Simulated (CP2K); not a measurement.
Set up this calculation in CP2K 2026.2, as the native input.

```yaml
Task: single point
Functional: PBE
Potentials_or_basis: GTH_POTENTIALS Pt GTH-PBE-q18, Mn GTH-PBE-q15; TZVP-MOLOPT-SR-GTH basis
Density_cutoff: 6803 eV
k_mesh: 7 × 7 × 7
Occupations: fermi-dirac, width 0.05 eV
Spin: collinear spin, ferromagnetic start
Starting_moments: "[0.0, 0.0, 0.0, 4.0] μB"
SCF_solver: diagonalisation with k points
Quickstep_method: GPW
EPS_DEFAULT: 1.0E-10
EPS_SCF: 1.0E-6
MAX_SCF: 150
SCF_GUESS: ATOMIC
k_points_reduced_by_the_point_group: yes
Mesh_centred_on_Gamma: yes
CHOLESKY: OFF
EPS_EIGVAL: 1.0E-7
MIXING_METHOD: PULAY_MIXING
MIXING_ALPHA: 0.4
NBUFFER: 6
NGRIDS: 4
Basis_sets: Pt TZVP-MOLOPT-SR-GTH-q18, Mn TZVP-MOLOPT-SR-GTH-q15
Potentials: Pt GTH-PBE-q18 of GTH_POTENTIALS, Mn GTH-PBE-q15 of GTH_POTENTIALS
MULTIPLICITY_of_the_start: 6
ADDED_MOS: "[26, 31]"
REL_CUTOFF_Ry: 60 Ry
MIXING_BETA_1/bohr: 1.5 1/bohr
CUTOFF_of_the_grids: 500 Ry
```

Crystal: MnPt3.

```
Pt Mn
1.0
     3.90000    0.00000    0.00000
     0.00000    3.90000    0.00000
     0.00000    0.00000    3.90000
Pt Mn
3 1
Direct
  0.50508 0.49345 0.00350
  0.50341 0.98534 0.50385
  0.99407 0.50138 0.50788
  0.99933 0.99459 0.01208
```

The cell isn't the ideal one: atoms moved at random, drawn with an rms of 0.05 Å.

One way to write it, as run:

mnpt3_scf.inp

```
&GLOBAL
  PROJECT mnpt3_scf
  RUN_TYPE ENERGY_FORCE
  PRINT_LEVEL LOW
&END GLOBAL
&FORCE_EVAL
  METHOD QS
  STRESS_TENSOR ANALYTICAL
  &DFT
    BASIS_SET_FILE_NAME BASIS_MOLOPT_UCL
    POTENTIAL_FILE_NAME GTH_POTENTIALS
    UKS T
    MULTIPLICITY 6
    &MGRID
      CUTOFF 500
      REL_CUTOFF 60
      NGRIDS 4
    &END MGRID
    &QS
      METHOD GPW
      EPS_DEFAULT 1.0E-10
    &END QS
    &KPOINTS
      SCHEME MONKHORST-PACK 7 7 7
      GAMMA_CENTERED T
      SYMMETRY T
      SYMMETRY_BACKEND SPGLIB
    &END KPOINTS
    &SCF
      SCF_GUESS ATOMIC
      EPS_SCF 1.0E-6
      MAX_SCF 150
      ADDED_MOS 26 31
      CHOLESKY OFF
      EPS_EIGVAL 1.0E-7
      &DIAGONALIZATION ON
        ALGORITHM STANDARD
      &END DIAGONALIZATION
      &MIXING ON
        METHOD PULAY_MIXING
        ALPHA 0.4
        BETA 1.5
        NBUFFER 6
      &END MIXING
      &SMEAR ON
        METHOD FERMI_DIRAC
        ELECTRONIC_TEMPERATURE [K] 580.226
      &END SMEAR
    &END SCF
    &XC
      &XC_FUNCTIONAL PBE
      &END XC_FUNCTIONAL
    &END XC
    &PRINT
      &KPOINTS ON
      &END KPOINTS
      &MULLIKEN ON
      &END MULLIKEN
      &MO ON
        ENERGIES T
        OCCUPATION_NUMBERS T
        &EACH
          QS_SCF 0
        &END EACH
        ADD_LAST NUMERIC
      &END MO
      &LOWDIN ON
      &END LOWDIN
      &HIRSHFELD ON
        SHAPE_FUNCTION DENSITY
      &END HIRSHFELD
    &END PRINT
  &END DFT
  &SUBSYS
    &CELL
      ABC 3.9000000000 3.9000000000 3.9000000000
      ALPHA_BETA_GAMMA 90.0000000000 90.0000000000 90.0000000000
      PERIODIC XYZ
    &END CELL
    &COORD
      SCALED
      Pt  0.5050810000 0.4934530000 0.0034960000
      Pt  0.5034090000 -0.0146590000 0.5038460000
      Pt  -0.0059260000 0.5013850000 0.5078790000
      Mn  -0.0006660000 -0.0054110000 0.0120760000
    &END COORD
    &KIND Pt
      BASIS_SET TZVP-MOLOPT-SR-GTH-q18
      POTENTIAL GTH-PBE-q18
    &END KIND
    &KIND Mn
      BASIS_SET TZVP-MOLOPT-SR-GTH-q15
      POTENTIAL GTH-PBE-q15
      MAGNETIZATION 4.0
    &END KIND
    &PRINT
      &ATOMIC_COORDINATES ON
      &END ATOMIC_COORDINATES
      &CELL ON
      &END CELL
    &END PRINT
  &END SUBSYS
  &PRINT
    &FORCES ON
    &END FORCES
    &STRESS_TENSOR ON
    &END STRESS_TENSOR
  &END PRINT
&END FORCE_EVAL
```

Potentials or basis: GTH_POTENTIALS Pt GTH-PBE-q18, Mn GTH-PBE-q15; TZVP-MOLOPT-SR-GTH basis.

Launch:

```sh
$ OMP_NUM_THREADS=1 cp2k.psmp -i mnpt3_scf.inp -o mnpt3_scf.out
```

Results of the run:

```
Pressure          : 5.7 GPa
Largest force     : 0.893 eV/Å
Net moment        : 4.26 μB per cell
Absolute moment   : 4.54 μB per cell
Site moments      : Pt +0.04, +0.03; Mn +4.16 μB
Mulliken charges  : Pt -0.08; Mn +0.25 e
Hirshfeld charges : Pt +0.04; Mn -0.12 e
```

Caveat: Mulliken charges move with the basis; the basis of atomic orbitals isn't converged, which shifts pressures, moduli and gaps.

Run time: 4.6 min on 1 thread of Arm Neoverse V2, on a shared host, peak memory 0.97 GiB.
